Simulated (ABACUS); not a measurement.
# HRh under changes of volume

One of the cells (8.151 Å³/atom); the others are scaled copies at fixed shape and fractional positions:

```
Rh H
1.0
     0.00000    2.01248    2.01248
     2.01248    0.00000    2.01248
     2.01248    2.01248    0.00000
Rh H
1 1
Direct
  0.00000 0.00000 0.00000
  0.50000 0.50000 0.50000
```

The cell comes from a database or a generator and needn't be the stable form of this composition.

```yaml
Program: ABACUS 3.10.1
Functional: PBE
Potentials_or_basis: PseudoDojo NC SR 0.4.1 PBE standard
Cutoff: 1361 eV
Density_cutoff: 5442 eV
Basis: TZDP LCAO (the cutoffs set its grid)
k_mesh: 11 × 11 × 11
Occupations: fermi-dirac, width 0.05 eV
Spin: no spin polarisation
```

| volume (Å³/atom) | energy over the lowest point (meV/atom) | pressure (GPa) |
| --- | --- | --- |
| 7.662 | 33.43 | 20.6 |
| 7.825 | 16.20 | 13.9 |
| 7.988 | 5.30 | 7.9 |
| 8.151 | 0.13 | 2.6 |
| 8.314 | 0.00 | -2.0 |
| 8.477 | 4.37 | -6.2 |
| 8.640 | ? | ? |

What does the run at 8.640 Å³/atom give?

Energy over the lowest point 12.78 meV/atom; pressure -9.9 GPa.

Worked out: A Birch-Murnaghan fit of order 3 (a polynomial in V^(-2/3)) to the other rows has its minimum at 8.24 Å³/atom with B0 = V·E''(V) = 236 GPa and B' = 4.8. It gives 12.77 meV/atom at 8.640 Å³/atom, against the run's 12.78, and -dE/dV = -10.1 GPa, against -9.9.

Energies are extrapolated to zero smearing.

Caveats: the atomic orbitals were generated for these runs and aren't a published set; the basis of atomic orbitals isn't converged, which shifts pressures, moduli and gaps.

Cost: 7 timed runs behind this (PBE equation of state; inputs of 2 atoms) took 6.5 to 8.8 s of wall time each (median 7.2 s), on 4 MPI ranks of AMD EPYC 7B13 (Zen 3). Launch command: `OMP_NUM_THREADS=1 mpirun -np 4 abacus > log`. The hosts were shared with other jobs, which can slow a run.
